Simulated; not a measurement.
# CuTe (Pmmn): one cell, many starting occupations (series 2)

Aim: start the open shells of CuTe (Pmmn) from different occupation matrices at one fixed cell, and see in which states the SCF ends. Cell and atoms stay fixed.

Program: an electronic-structure code. Level of theory: DFT PBE+U (U_eff = 4 eV on Cu d), plane waves, PAW. These are calculated values, not measurements.

1 further run of the same task is left out (it didn't finish).

## Step 1: The system as given

It takes space group Pmmn (No. 59, orthorhombic). Conventional cell: a = 3.100 Å, b = 4.020 Å, c = 6.860 Å, α = 90.00°, β = 90.00°, γ = 90.00°. Cu (site symmetry mm2) has 4 Te at 2.54 to 2.73 Å and 4 Cu at 2.63 Å as nearest neighbours. Around Te (site symmetry mm2) lie 4 Cu at 2.54 to 2.73 Å.

Coordinates:

```cif
data_structure
_symmetry_space_group_name_H-M 'Pmmn:1'
_symmetry_Int_Tables_number 59
_cell_length_a 3.1000
_cell_length_b 4.0200
_cell_length_c 6.8600
_cell_angle_alpha 90.000
_cell_angle_beta 90.000
_cell_angle_gamma 90.000
_cell_volume 85.49
loop_
_atom_site_label
_atom_site_type_symbol
_atom_site_symmetry_multiplicity
_atom_site_Wyckoff_symbol
_atom_site_fract_x
_atom_site_fract_y
_atom_site_fract_z
_atom_site_occupancy
Cu1 Cu 2 b 0.00000 0.50000 0.44900 1
Te1 Te 2 a 0.00000 0.00000 0.22300 1
```

Magnetic order typed: opposed in the cell.

The runs: from atoms, default search; random orbitals: single harmonics, second filling; random orbitals: fully mixed, first filling; random orbitals: single harmonics, first filling; random orbitals: fully mixed, one electron more.

An earlier series on this cell reached its lowest free state from «natural orbitals of the symmetric run, filled by rank», perhaps among other starts.

## Step 2: From atoms, default search

input.yaml reads:

```yaml
crystal:
  lattice:
    - [3.09999976, 0.0, 0.0]
    - [0.0, 4.01999969, 0.0]
    - [0.0, 0.0, 6.85999947]
  atoms:
    - { symbol: Cu, position: [0.0, 0.5, 0.449], spin: 1.0, spin_axis: [0.57735, 0.57735, 0.57735] }
    - { symbol: Cu, position: [0.5, 0.0, 0.551], spin: 1.0, spin_axis: [-0.57735, -0.57735, -0.57735] }
    - { symbol: Te, position: [0.0, 0.0, 0.223] }
    - { symbol: Te, position: [0.5, 0.5, 0.777] }
basis:
  ecutwfc: 420
  ecutrho_ratio: 4
kpoints:
  mp_grid: { grid: [6, 5, 3] }
hamiltonian:
  xc: pbe
  hubbard:
    sites: [{ site: 0, l: d, u_eff: 4.0 }, { site: 1, l: d, u_eff: 4.0 }]
scf:
  occupations: { method: gaussian, width: 0.05 }
output:
  forces: true
  stress: true
  eigenvalues: true
  populations: true
  hubbard: { sites: [{ site: 0, l: d }, { site: 1, l: d }] }
  write_density: true
  write_potential: true
  elf: true
  volumetric_format: npy
magnetization:
  noncollinear: true
  spin_orbit: true
```

This run includes spin–orbit coupling.

Run with:

```bash
dft run input.yaml --threads 4 --pin off --max-ram 6144MiB --backend cpu --events-out ev --progress --plain --runs-dir out
```

Log:

```text
Warning: output.stress: scf.convergence.dr2_threshold = 1e-7 eV (the SCF's general default) is looser than the 4e-10 eV advised for a printed stress (1e-10 eV for each atom of the cell: 4). What an SCF threshold leaves in a stress goes as its square root, and in the free energy as the threshold itself, and one threshold admits the most on a small cell: of the crystals measured, under no hybrid functional and no lock of the moments, on runs that ended without the residual-converged pass, on stresses that held no estimate of that error, the worst erred by over 100 MPa in a component at 1e-7 eV an atom and by under 5 at 1e-10. Set scf.convergence.dr2_threshold to 4e-10 eV or tighter. The threshold is an SCF's pass mark: one that does not reach it within its budget of iterations ends unconverged, or closes short of it on a stop that the run arms, and scf.convergence.dr2_threshold's page says what that costs each kind of run
Warning: RAYON_NUM_THREADS=4 ignored (pool sized by the plan → 4); use --threads N
Cu: projections on atomic orbitals take those of the free atom [Ne] 3s2 3p6 3d10 4s1, of charge +0.00 (hamiltonian.pseudopotentials.projection_atoms); the dataset's partial waves leave at most 2.0e-9 of an orbital's norm unspanned inside its sphere
Te: projections on atomic orbitals take those of the free atom [Kr] 4d10 5s2 5p4, of charge +0.00 (hamiltonian.pseudopotentials.projection_atoms); the dataset's partial waves leave at most 2.3e-7 of an orbital's norm unspanned inside its sphere
Engine: dft, aarch64-unknown-linux-gnu
Pseudopotentials: kind: paw_fr
Pseudopotential: Cu, paw_fr, valence charge 19, recommended cutoff 420 eV (normal), Cu.paw#standard-fr
Pseudopotential: Te, paw_fr, valence charge 16, recommended cutoff 420 eV (normal), Te.paw#standard-fr
Functional definition: PBE
  parameter kappa = 0.804
  parameter beta = 0.06672455060314922
  exchange = pbe_x(kappa = kappa, mu = beta*pi^2/3)
  correlation = pbe_c(beta = beta)
Crystal: 4 atoms, lattice volume = 85.489 Å³
Basis set: ecut = 420 eV, 1697 PW (Γ), exchange–correlation on 48×54×96 points (8 copies of the dense FFT grid, shifted against one another)
Bands: 84, of which v1, the nominal top of the filled ones, is band 70 counted from 1 (69 counted from 0)
Symmetry: 1 space group operations + 1 with time reversal
Magnetic group: BNS 2.6 (UNI 6), of the structure as read, at distance tolerance 4.4e-5 Å
k-points: 90
Projection manifold: j_resolved (fully-relativistic pseudo-atomic orbitals)
Non-local potential: Cu, projectors of the file, l = 0: 3, l = 1: 4, l = 2: 6, l = 3: 2
Non-local potential: Te, projectors of the file, l = 0: 2, l = 1: 4, l = 2: 4, l = 3: 4
PAW form: soft (Blöchl's): semilocal exchange-correlation on the pseudo side does not see the compensation charge
PAW one-centre angular grid: Cu, 590 points (default); XC on 64 Gauss nodes
PAW one-centre angular grid: Te, 590 points (default); XC on 64 Gauss nodes
Initial density: superposition of atomic densities (chi_scale 0.1, normalization cell)
Starting moments: Σ|m| = 2 μB on 2 of 4 sites
Initial wavefunctions: pseudopotential atomic-orbital guess
Functional: x = pbe(κ = 0.804, μ = 0.2195149727645171), c = pbe(β = 0.06672455060314922)
SCF iter   1: F=—  HF=-27216.144463 eV  |F-HF|=—  |Δ(HF+E_count)|=         —  Δρ=9.59e-2  dr2=5.27e0  dr2_m=2.83e0  ethr=3.10e-3  |M|=1.06e-16 ∫|m|=4.00e-1 μB  |m|>n=0.0e0 m-floor=0.0e0 τ_xc=2.8e-16 mc-row=0.0e0  β_m=0.30  ⟨swp⟩=8.3  Hψ=38686  notcnv=0  defer=240
preconditioner: auto → Resta (q_TF=auto, 2.639 Å⁻¹)  ε∞=7.7  [insulator: Δε(μ)=0.327 eV  Ē_g=9.053 eV  σ=0.050 eV  W_gap=0.71  n_scr=24 (ndim 8)  ℏωp=23.4 eV  f_vac=0.038  D(μ)=2.77/eV (n_scr^D=20)  ε∞_Penn≈7.7]
spin=Noncollinear: Resta preconditioning applied to the charge; magnetization (m_x, m_y, m_z) channels mix plain (no charge-response kernel on spin).
SCF iter   2: F=—  HF=-27215.647223 eV  |F-HF|=—  |Δ(HF+E_count)|=   4.97e-1  Δρ=5.73e-2  dr2=3.98e-1  dr2_m=1.93e0  ethr=3.10e-3  |M|=4.30e-17 ∫|m|=2.13e-1 μB  |m|>n=0.0e0 m-floor=0.0e0 τ_xc=3.3e-5 mc-row=0.0e0  β_m=0.30  ⟨swp⟩=2.0  Hψ=12038  notcnv=0  defer=650
SCF iter   3: F=—  HF=-27215.663599 eV  |F-HF|=—  |Δ(HF+E_count)|=   1.64e-2  Δρ=4.20e-2  dr2=3.10e-1  dr2_m=1.04e0  ethr=5.69e-4  |M|=4.78e-17 ∫|m|=1.75e-1 μB  |m|>n=0.0e0 m-floor=0.0e0 τ_xc=2.6e-5 mc-row=0.0e0  β_m=0.30  ⟨swp⟩=2.0  Hψ=11341  notcnv=0  defer=650
SCF iter   4: F=—  HF=-27215.632909 eV  |F-HF|=—  |Δ(HF+E_count)|=   3.07e-2  Δρ=3.16e-2  dr2=1.78e-2  dr2_m=5.85e-1  ethr=4.43e-4  |M|=2.87e-17 ∫|m|=1.28e-1 μB  |m|>n=0.0e0 m-floor=0.0e0 τ_xc=1.8e-5 mc-row=0.0e0  β_m=0.30  ⟨swp⟩=2.5  Hψ=11007  notcnv=0  defer=650
SCF iter   5: F=—  HF=-27215.679511 eV  |F-HF|=—  |Δ(HF+E_count)|=   4.66e-2  Δρ=2.35e-2  dr2=2.59e-2  dr2_m=3.24e-1  ethr=2.54e-5  |M|=1.50e-17 ∫|m|=9.71e-2 μB  |m|>n=0.0e0 m-floor=0.0e0 τ_xc=1.1e-5 mc-row=0.0e0  β_m=0.30  ⟨swp⟩=2.0  Hψ=10896  notcnv=0  defer=650
SCF iter   6: F=—  HF=-27215.704483 eV  |F-HF|=—  |Δ(HF+E_count)|=   2.50e-2  Δρ=1.74e-2  dr2=8.31e-4  dr2_m=1.78e-1  ethr=2.54e-5  |M|=1.14e-17 ∫|m|=7.55e-2 μB  |m|>n=0.0e0 m-floor=0.0e0 τ_xc=7.3e-6 mc-row=0.0e0  β_m=0.30  ⟨swp⟩=2.0  Hψ=10389  notcnv=0  defer=650
Mixer restart at iter 6: flushing history
spin-set hold released at iteration 6 (site moments contracting): the magnetisation degrees of freedom join the quasi-Newton model from the next iteration; the mixer history was flushed
SCF iter   7: F=—  HF=-27215.717363 eV  |F-HF|=—  |Δ(HF+E_count)|=   1.29e-2  Δρ=1.29e-2  dr2=3.11e-4  dr2_m=9.86e-2  ethr=1.19e-6  |M|=1.42e-17 ∫|m|=5.84e-2 μB  |m|>n=0.0e0 m-floor=0.0e0 τ_xc=4.6e-6 mc-row=0.0e0  β_m=0.65  ⟨swp⟩=2.0  Hψ=10096  notcnv=0  defer=650
SCF iter   8: F=—  HF=-27215.733353 eV  |F-HF|=—  |Δ(HF+E_count)|=   1.60e-2  Δρ=9.09e-4  dr2=4.12e-4  dr2_m=1.41e-5  ethr=4.44e-7  |M|=2.06e-19 ∫|m|=5.15e-3 μB  |m|>n=0.0e0 m-floor=0.0e0 τ_xc=5.2e-7 mc-row=0.0e0  β_m=0.60  ⟨swp⟩=3.0  Hψ=15687  notcnv=0  defer=650
SCF iter   9: F=—  HF=-27215.733318 eV  |F-HF|=—  |Δ(HF+E_count)|=   3.53e-5  Δρ=1.09e-3  dr2=6.33e-4  dr2_m=4.93e-6  ethr=4.44e-7  |M|=1.74e-19 ∫|m|=3.34e-3 μB  |m|>n=0.0e0 m-floor=0.0e0 τ_xc=2.2e-7 mc-row=0.0e0  β_m=0.49  ⟨swp⟩=2.0  Hψ=13525  notcnv=0  defer=650
SCF iter  10: F=—  HF=-27215.733185 eV  |F-HF|=—  |Δ(HF+E_count)|=   1.32e-4  Δρ=1.02e-4  dr2=1.14e-5  dr2_m=2.54e-6  ethr=4.44e-7  |M|=1.06e-19 ∫|m|=2.47e-3 μB  |m|>n=0.0e0 m-floor=0.0e0 τ_xc=1.2e-7 mc-row=0.0e0  β_m=0.74  ⟨swp⟩=2.0  Hψ=12879  notcnv=0  defer=650
SCF iter  11: F=—  HF=-27215.733198 eV  |F-HF|=—  |Δ(HF+E_count)|=   1.22e-5  Δρ=9.01e-5  dr2=5.97e-6  dr2_m=7.05e-8  ethr=1.62e-8  |M|=2.18e-20 ∫|m|=4.65e-4 μB  |m|>n=0.0e0 m-floor=0.0e0 τ_xc=4.4e-9 mc-row=0.0e0  β_m=0.87  ⟨swp⟩=2.0  Hψ=10060  notcnv=0  defer=650
SCF iter  12: F=—  HF=-27215.733198 eV  |F-HF|=—  |Δ(HF+E_count)|=   8.62e-7  Δρ=1.13e-5  dr2=1.47e-7  dr2_m=6.38e-10  ethr=8.53e-9  |M|=2.15e-21 ∫|m|=5.44e-5 μB  |m|>n=0.0e0 m-floor=0.0e0 τ_xc=7.8e-11 mc-row=0.0e0  β_m=0.80  ⟨swp⟩=2.0  Hψ=9570  notcnv=0  defer=650
SCF iter  13: F=—  HF=-27215.733199 eV  |F-HF|=—  |Δ(HF+E_count)|=   1.03e-7  Δρ=1.06e-5  dr2=8.32e-8  dr2_m=2.06e-10  ethr=1.43e-10  |M|=6.45e-22 ∫|m|=1.32e-5 μB  |m|>n=0.0e0 m-floor=0.0e0 τ_xc=7.7e-12 mc-row=0.0e0  β_m=0.90  ⟨swp⟩=15.0  Hψ=54392  notcnv=0
SCF iter  14: F=-27215.733199 eV  HF=-27215.733199 eV  |F-HF|=3.35e-10  |Δ(HF+E_count)|=   5.40e-8  Δρ=2.22e-6  dr2=9.34e-9  dr2_m=5.75e-11  ethr=1.19e-10  |M|=4.85e-22 ∫|m|=1.07e-5 μB  |m|>n=0.0e0 m-floor=0.0e0 τ_xc=1.4e-13 mc-row=0.0e0  ⟨swp⟩=8.1  Hψ=41557  notcnv=0
WARN: the starting moments were not kept: the SCF closed with an absolute magnetisation of 1.0e-5 μB, where they sum to 2 μB in size (2 sites). That is at most 0.1 of that sum. Measured as dr2_m measures the in/out step, that magnetisation stands 1.9e-11 eV from none, at or under the dr2_threshold of 1.0e-7 eV: it is no larger than a step whose dr2_m would equal this threshold. The system may hold no moment; this SCF shows only that its start led to no more than that. To try another start: raise the starting moments (crystal.atoms[].spin, magnetization.per_species, magnetization.initial_magnetization, or on a non-collinear deck that types none of these the spinor_matrix: blocks that start its atoms; where the total moment is fixed, keep their sum and leave initial_magnetization as it is; typed ones take the place of any that the run laid by itself, positive ones on a crystal's lanthanoids without a Hubbard term where scf.initial_density.shell_occupations: [] is typed) or, if the notice of its spin-set hold's release reads "site moments contracting" or "site moments show no strong build", lengthen the hold (scf.mixing.spin_hold: { on: { confirm: 4 } }). Each may lead to a state that holds a moment. A second SCF, from the converged charge density, with the starting moments and any scf.initial_density.shell_occupations laid on it anew, would have followed, and was not run: the deck does not ask for one (magnetization.retry_lost_moments is false, the default). To let it run, set magnetization.retry_lost_moments: true and run the deck again, where that key's refused combinations let it; where memory then withholds it, that run's warning says so.
SCF 1 converged in 14 iterations: F = -27215.733199 eV  dr2 = 9.34e-9
SCF converged after 14 iterations
Magnetization: |M| = 0.0000 μB,  M = (+0.0000, +0.0000, +0.0000) μB
Absolute magnetization: 0.0000 μB (∫|m|, with the PAW one-centre terms)
  site 0: m = (-0.0000, -0.0000, -0.0000) μB, |m| = 0.0000 μB  (R = 1.05 Å)
  site 1: m = (+0.0000, +0.0000, +0.0000) μB, |m| = 0.0000 μB  (R = 1.05 Å)
  site 2: m = (-0.0000, -0.0000, -0.0000) μB, |m| = 0.0000 μB  (R = 1.05 Å)
  site 3: m = (+0.0000, +0.0000, +0.0000) μB, |m| = 0.0000 μB  (R = 1.05 Å)
Free energy (F): -27215.733199 eV
Harris-Foulkes:  -27215.733199 eV  (|F-HF|=3.35e-10)
Internal energy: -27215.730815 eV  (E = F + TS)
E sigma→0 (E₀):  -27215.732007 eV
Entropy (-TS):   -0.002383 eV (-0.596 meV/atom)
Fermi energy:    11.738916 eV
--- Per-component energies (eV) ---
  E_band       = -1362.669169
  E_kinetic    = 966.616844
  E_local      = -15093.535340  (includes V_loc(G=0)·N_el)
  E_nonlocal   = 176.805582
  E_hartree    = 7378.367349
  E_xc         = -427.931338
  E_vxc        = -439.654249  (∫ρ·V_xc dr)
  E_hubbard    = 0.594792  (on-site DFT+U / exact-exchange correction)
  E_vhub       = -38.204798  (the Hubbard potential's part of the band-sum identity)
  E_paw        = -12671.959161  (= ΣΔE_a)
  E_vpaw       = -1691.421382  (= ΣTr[D̂ρ^β])
  E_aug_tail   = 0.000156  (compensation charges beyond the density's cutoff)
  E_ewald      = -7544.689700
  E_smearing   = -0.002383  (= −TS)
  E_closure    = -0.000000  (closes the sum)
  Σ components = -27215.733199   (vs F -27215.733199, Δ=0.00e0)
--- Hubbard shell moments (per corrected site; Tr N, ν in electrons; μ in μ_B) ---
  shell 0: Tr N=9.8486  μ_S=(-0.0000, -0.0000, -0.0000)  μ_L=(-0.0000, -0.0000, +0.0000)  μ=(-0.0000, -0.0000, -0.0000)  ν=0.0020 along (-0.000, -0.000, -1.000)
  shell 1: Tr N=9.8486  μ_S=(+0.0000, +0.0000, +0.0000)  μ_L=(+0.0000, +0.0000, -0.0000)  μ=(+0.0000, +0.0000, +0.0000)  ν=0.0020 along (+0.000, +0.000, +1.000)
--- Forces (eV/Å), atoms counted from 1 ---
  atom   1  Cu     0.00000000     0.00000000     0.19668379
  atom   2  Cu    -0.00000000    -0.00000000    -0.19668379
  atom   3  Te    -0.00000000    -0.00000000    -0.64355227
  atom   4  Te     0.00000000     0.00000000     0.64355227
  max |Σ_I F_I| component: 0.00e0 eV/Å
--- Stress (GPa, compression-positive) ---
        5.505154      -0.000000       0.000000
       -0.000000       6.549288      -0.000000
        0.000000      -0.000000       6.696549
  P = ⅓ Tr σ = 6.2503 GPa (62.503 kbar)
--- Band table (eV; the first three rows and the last of 90) ---
  k-point 0: bands = ["-100.1804", "-100.1804", "-100.1744", "-100.1744", "-59.3430", "-59.3430", "-59.3227", "-59.3227", "-56.7787", "-56.7787", "-56.7562", "-56.7562", "-56.7316", "-56.7316", "-56.7066", "-56.7066", "-26.2401", "-26.2401", "-26.2397", "-26.2397", "-26.1132", "-26.1132", "-26.1125", "-26.1125", "-24.7961", "-24.7961", "-24.7957", "-24.7957", "-24.7096", "-24.7096", "-24.7086", "-24.7086", "-24.6264", "-24.6264", "-24.6256", "-24.6256", "-1.5902", "-1.5902", "-0.5459", "-0.5459", "4.8665", "4.8665", "6.1966", "6.1966", "6.4070", "6.4070", "6.9753", "6.9753", "7.1885", "7.1885", "7.3412", "7.3412", "7.5254", "7.5254", "7.5927", "7.5927", "7.8472", "7.8472", "8.0178", "8.0178", "8.5503", "8.5503", "9.1310", "9.1310", "10.6882", "10.6882", "11.9542", "11.9542", "13.5175", "13.5175", "13.8632", "13.8632", "14.4230", "14.4230", "15.3135", "15.3135", "15.7805", "15.7805", "16.9381", "16.9381", "19.2367", "19.2367", "19.7095", "19.7095"]
  k-point 1: bands = ["-100.1804", "-100.1804", "-100.1744", "-100.1744", "-59.3430", "-59.3430", "-59.3227", "-59.3227", "-56.7787", "-56.7787", "-56.7561", "-56.7561", "-56.7316", "-56.7316", "-56.7066", "-56.7066", "-26.2402", "-26.2402", "-26.2397", "-26.2397", "-26.1135", "-26.1135", "-26.1122", "-26.1122", "-24.7962", "-24.7962", "-24.7956", "-24.7956", "-24.7097", "-24.7097", "-24.7085", "-24.7085", "-24.6268", "-24.6268", "-24.6252", "-24.6252", "-1.3848", "-1.3848", "-0.8538", "-0.8538", "5.3863", "5.3863", "6.0446", "6.0446", "6.3609", "6.3609", "6.9756", "6.9756", "7.0115", "7.0115", "7.4323", "7.4323", "7.5081", "7.5081", "7.7774", "7.7774", "7.9601", "7.9601", "8.0355", "8.0355", "8.5494", "8.5494", "9.3739", "9.3739", "9.5363", "9.5363", "11.3439", "11.3439", "13.9764", "13.9764", "14.3678", "14.3678", "14.8455", "14.8455", "15.0458", "15.0458", "16.3665", "16.3665", "16.7964", "16.7964", "19.5222", "19.5222", "20.1499", "20.1499"]
  k-point 2: bands = ["-100.1804", "-100.1804", "-100.1744", "-100.1744", "-59.3430", "-59.3430", "-59.3227", "-59.3227", "-56.7787", "-56.7787", "-56.7561", "-56.7561", "-56.7316", "-56.7316", "-56.7066", "-56.7066", "-26.2402", "-26.2402", "-26.2397", "-26.2397", "-26.1135", "-26.1135", "-26.1122", "-26.1122", "-24.7962", "-24.7962", "-24.7956", "-24.7956", "-24.7097", "-24.7097", "-24.7085", "-24.7085", "-24.6268", "-24.6268", "-24.6252", "-24.6252", "-1.3848", "-1.3848", "-0.8538", "-0.8538", "5.3863", "5.3863", "6.0446", "6.0446", "6.3609", "6.3609", "6.9756", "6.9756", "7.0115", "7.0115", "7.4323", "7.4323", "7.5081", "7.5081", "7.7774", "7.7774", "7.9601", "7.9601", "8.0355", "8.0355", "8.5494", "8.5494", "9.3739", "9.3739", "9.5363", "9.5363", "11.3439", "11.3439", "13.9764", "13.9764", "14.3678", "14.3678", "14.8455", "14.8455", "15.0458", "15.0458", "16.3665", "16.3665", "16.7964", "16.7964", "19.5222", "19.5222", "20.1499", "20.1499"]
  k-point 89: bands = ["-100.1793", "-100.1793", "-100.1752", "-100.1752", "-59.3403", "-59.3403", "-59.3261", "-59.3261", "-56.7753", "-56.7753", "-56.7595", "-56.7595", "-56.7288", "-56.7288", "-56.7113", "-56.7113", "-26.2349", "-26.2349", "-26.2339", "-26.2339", "-26.1139", "-26.1139", "-26.1130", "-26.1130", "-24.7862", "-24.7862", "-24.7851", "-24.7851", "-24.7141", "-24.7141", "-24.7133", "-24.7133", "-24.6256", "-24.6256", "-24.6244", "-24.6244", "-0.8210", "-0.8210", "-0.3973", "-0.3973", "5.7189", "5.7189", "6.1452", "6.1452", "6.6336", "6.6336", "6.8748", "6.8748", "6.9311", "6.9311", "7.3345", "7.3345", "7.5721", "7.5721", "7.6643", "7.6643", "7.8306", "7.8306", "8.0091", "8.0091", "8.0691", "8.0691", "8.8995", "8.8995", "9.6023", "9.6023", "10.7082", "10.7082", "11.7277", "11.7277", "12.4029", "12.4029", "14.8245", "14.8245", "16.3001", "16.3001", "17.3032", "17.3032", "17.9386", "17.9386", "18.5945", "18.5945", "19.7688", "19.7688"]
Occupation matrices written to <dir>
--- Löwdin populations: 4 sites ---
  site symbol       q [e]
     0     Cu     18.5872
     1     Cu     18.5872
     2     Te     16.2021
     3     Te     16.2021
  spilling = 0.006021 (of n_electrons = 70.000000)
--- Occupation matrices: 2 shells (run DFT+U table (all-electron-ortho-atomic); ε = 8.76e-4) ---
  Cu0 d_3D: site group C2v (mm2)
  Cu0 d_3D spinor Tr n = 9.8486  λ = 0.974 0.974 0.985 0.985 0.985 0.985 0.988 0.988 0.993 0.993  [2× yz 0.99 E1/2(1.00) | 4× xy 0.50 E1/2(1.00) | 2× z2 0.95 E1/2(1.00) | 2× x2-y2 0.99 E1/2(1.00)]
  Cu1 d_3D: site group C2v (mm2)
  Cu1 d_3D spinor Tr n = 9.8486  λ = 0.974 0.974 0.985 0.985 0.985 0.985 0.988 0.988 0.993 0.993  [2× yz 0.99 E1/2(1.00) | 4× xy 0.50 E1/2(1.00) | 2× z2 0.95 E1/2(1.00) | 2× x2-y2 0.99 E1/2(1.00)]
  Tr n, λ and their labels are of the run-group-symmetrised matrices; stabiliser: 16 of 16 elements of G0×{1,Θ} (closed), max defect 1.7e-7 at τ = 1.9e-4
```

Run time: 94 s. Hardware: 4 threads of Arm Neoverse V2, shared host; peak memory 2 GiB.

End state: no gap, pressure 6.3 GPa, no moment over 0.05 μB in any sphere, largest force component 0.64 eV/Å, 1 symmetry operation imposed.

How the shells are filled (orbitals counted by the eigenvalues of the occupation matrices):

```
         shell     channel  electrons  over 0.8  0.2 to 0.8  under 0.2
Cu 3d (atom 1)  both spins       9.85        10           0          0
```

Density in a lattice plane of the grid's cell (edges 3.10 and 6.86 Å, at 0.000 of the third edge), which holds Cu and Te.

Values in e/Å³, 12 rows by 6 columns:
```
 0.03  0.03  0.03  0.05  0.03  0.03
 0.02  0.03  0.05  0.05  0.05  0.03
 0.04  0.06  0.11  0.16  0.11  0.06
 0.07  0.13  0.49  1.25  0.49  0.13
 0.10  0.29  6.28 43.88  6.28  0.29
 0.15  0.28  4.10 24.94  4.10  0.28
 0.32  0.29  0.37  0.61  0.37  0.29
 1.81  0.80  0.32  0.20  0.32  0.80
15.11  5.16  0.51  0.25  0.51  5.16
 9.82  3.23  0.45  0.20  0.45  3.23
 0.68  0.47  0.19  0.11  0.19  0.47
 0.13  0.10  0.05  0.02  0.05  0.10
```
Columns run along the first of these edges and rows up along the second, over one cell in 6 and 12 even steps from the bottom left corner. Atoms in the plane (fractional): Cu at (0.50, 0.55), Te at (0.00, 0.22).

ELF in the same plane.

Ten even steps from '0' (0.01) to '9' (0.92):
```
1100000001
0000000000
0000010000
0001111100
0011222110
0111111111
0111222111
1112474211
1112797211
2112464211
3311222113
5542111245
4444323444
1244434442
0024444420
0025545520
1255535552
5666424666
7775212577
7642000246
```
Columns run along the first of these edges and rows up along the second, over one cell in 10 and 20 even steps from the bottom left corner. Atoms in the plane (fractional): Cu at (0.50, 0.55), Te at (0.00, 0.22).

Both are smooth fields of the valence electrons: close to the nuclei they are not physical.

Maxima of ELF outside the ion cores: 0.76 beside Te, off the lines to its neighbours, 1.3 Å from Te.

(Part 1 of 3 ends here.)
